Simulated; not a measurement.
# MgB2: the effect of functional

The system is MgB2.

```
Mg B
1.0
     3.04331    0.00000    0.00000
    -1.52165    2.63558    0.00000
     0.00000    0.00000    3.47539
Mg B
1 2
Direct
  0.00000 0.00000 0.00000
  0.66667 0.33333 0.50000
  0.33333 0.66667 0.50000
```

The cell isn't the ideal one: volume scaled by 0.96.

Alike in all runs:

- Program: an electronic-structure code
- Task: single point
- Potentials or basis: all-electron LAPW, scalar-relativistic
- Basis error allowed: 0.002 eV/atom
- k mesh: 10 × 10 × 8
- Occupations: fermi-dirac, width 0.05 eV
- Spin: no spin polarisation

```tsv
functional	cutoff	pressure (GPa)
LDA	280 eV (chosen from the basis error)	-1.5
PBEsol	277 eV (chosen from the basis error)	3.3
r2SCAN	276 eV (chosen from the basis error)	?
```

What does the run with functional r2SCAN give?

Pressure 4.4 GPa.

Wall-clock times with 3 atoms in the input: LDA single point, 3.3 s; PBEsol single point, 3.3 s; r2SCAN single point, 3.7 s. They ran on 2 threads of Arm Neoverse V2. Each time covers all that its run computed. The hosts were shared with other jobs. The program was a development build.
